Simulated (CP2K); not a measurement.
TaRu:

```
CELL_PARAMETERS angstrom
3.18700 0.00000 0.00000
0.00000 3.18700 0.00000
0.00000 0.00000 3.18700
ATOMIC_POSITIONS crystal
Ta 0.50000 0.50000 0.50000
Ru 0.00000 0.00000 0.00000
```

Program: CP2K 2026.2. Alike in all runs: potentials or basis POTENTIAL_UZH Ta GTH-PBE-q13, Ru GTH-PBE-q16; TZVP-MOLOPT-PBE-GTH basis; no spin polarisation; cell as given; k mesh 8 × 8 × 8; smearing fermi-dirac 0.05 eV.

Question: Order these runs on this cell by their pressure, lowest first.
A. level AM05
B. level HLE16
C. level WC
D. level LDA; points a segment of the path (NPOINTS) 6; bands added on the path 6
E. level HLE17; points a segment of the path (NPOINTS) 6; bands added on the path 6

Answer: B (-49.1 GPa), E (-28.5 GPa), D (-13.9 GPa), A (-11.1 GPa), C (-8.8 GPa).

Caveats: the potentials were made for another functional, which shifts forces and pressure; the basis of atomic orbitals isn't converged, which shifts pressures, moduli and gaps; the potentials were made for a functional far from this one (some runs); the cell as given lies far from equilibrium (some runs).

Wall-clock times with 2 atoms in the input: WC single point, 63 s; HLE16 single point, 65 s; LDA band structure, 68 s; AM05 single point, 69 s; HLE17 band structure, 2.6 min. They ran on one thread of Intel Xeon Platinum 8488C (Sapphire Rapids). The times give a sense of scale, and aren't a controlled comparison. The hosts were shared with other jobs.
